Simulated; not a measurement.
Structures of Te2W: which is lowest?

Plane-wave DFT with scalar-relativistic PAW potentials, cutoff 420 eV, Γ-centred meshes chosen by cell and gap, Gaussian smearing with energies taken to zero width. Every cell was relaxed (cell and atoms) in a run of its own, within the symmetry of its start. Functional: PBE+D3(BJ).

Relaxed structures (starts from databases or built by putting these elements on another compound's sites):
A. P-6m2, 3 atoms in the computed cell, a = 3.499 Å, c = 7.631 Å; sites (symmetry × multiplicity) W -6m2 × 1, Te 3m. × 2; start: built
B. Pmn2_1, 12 atoms in the computed cell, a = 3.483 Å, b = 6.264 Å, c = 13.635 Å; sites (symmetry × multiplicity) Te m.. × 2 + m.. × 2 + m.. × 2 + m.. × 2, W m.. × 2 + m.. × 2; start: database
C. P6_3/mmc, 6 atoms in the computed cell, a = 3.500 Å, c = 13.744 Å; sites (symmetry × multiplicity) Te 3m. × 4, W -6m2 × 2; start: database
D. P-6m2, 9 atoms in the computed cell, a = 3.500 Å, c = 21.356 Å; sites (symmetry × multiplicity) Te 3m. × 2 + 3m. × 2 + 3m. × 2, W -6m2 × 1 + 3m. × 2; start: database

Problem. Rank them by energy. Could pressure change the order?

Solution.
```csv
structure,group,E − E(lowest) (meV/atom),V (Å³/atom),gap on mesh (eV)
B,Pmn2_1,0.0,24.79,0.00
C,P6_3/mmc,14.1,24.30,0.77
D,P-6m2,32,25.17,0.84
A,P-6m2,69,26.97,0.97
```

B is lowest, 14 meV/atom under C. The two lowest differ in volume by under 3 %, too little for a first-order estimate of what pressure does to that pair (other pairs aren't weighed here); with rigid cells even 3 % in favour of the higher one would need about 3 GPa. Other structures may lie lower than all of these, and vibrations aren't counted.

Spin-orbit coupling is left out, which matters for the bands of heavy elements. An atom lies near a switch of its D3 coefficient C6 between reference coordination numbers, so the dispersion energy changes steeply there and can make or shift the minimum.

Timing: 3 of the runs behind this (PBE+D3(BJ) cell relaxation; inputs of 3 to 9 atoms) needed 12 s to 1.7 min of wall time each, on 1 to 4 threads of various Arm Neoverse and Intel Xeon processors. Launch command of the longest: `dft run input.yaml --threads 4 --pin off --max-ram 10240MiB --backend cpu --events-out ev --progress --plain --runs-dir out`. The hosts were shared, and the program was a development build.
